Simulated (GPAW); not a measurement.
TePd in GPAW: the effect of target pressure

The system is TePd.

```
Te Pd
1.0
     4.15210    0.00000    0.00000
    -2.07605    3.59582    0.00000
     0.00000    0.00000    5.67190
Te Pd
2 2
Direct
  0.66667 0.33333 0.75000
  0.33333 0.66667 0.25000
  0.00000 0.00000 0.50000
  0.00000 0.00000 0.00000
```

Alike in all runs:

- Program: GPAW 26.7.0
- Task: relaxation of cell and atoms
- Functional: PBEsol
- Potentials or basis: PAW data sets generated in the run's folder for this functional
- Cutoff: 600 eV
- Basis: pw
- k mesh: 5 × 5 × 3
- Occupations: fermi-dirac, width 0.05 eV
- Spin: no spin polarisation

Each run relaxes the cell or the atoms first.

```tsv
target pressure	target pressure	relaxed volume (Å³/atom)
0 GPa	-	?
2 GPa	2 GPa	20.60
5 GPa	5 GPa	20.14
10 GPa	10 GPa	19.48
20 GPa	20 GPa	18.47
30 GPa	30 GPa	17.69
```

**Question.** What does the run with target pressure 0 GPa give?

**Answer.** Relaxed volume 20.93 Å³/atom.

Worked out: In Murnaghan's law V^(-B') rises as a straight line in P. The other rows fit best with B' = 4.7, V0 = 20.94 Å³/atom and B0 = 117 GPa, which gives 20.94 Å³/atom at 0 GPa, against the run's 20.93.

Caveats: all runs use coarse meshes; the real-space grid changes only in steps as the cell moves; the volume moved by over 15 % at a fixed basis, so the end points are rough (some runs).

Runs at the PBE level aren't shown here.

Time and hardware: 6 timed runs behind this (PBEsol cell relaxation; inputs of 4 atoms) took 2.3 to 4.1 min of wall time each (median 3.7 min), on one thread of Arm Neoverse V1. The hosts were shared with other jobs, which can slow a run.
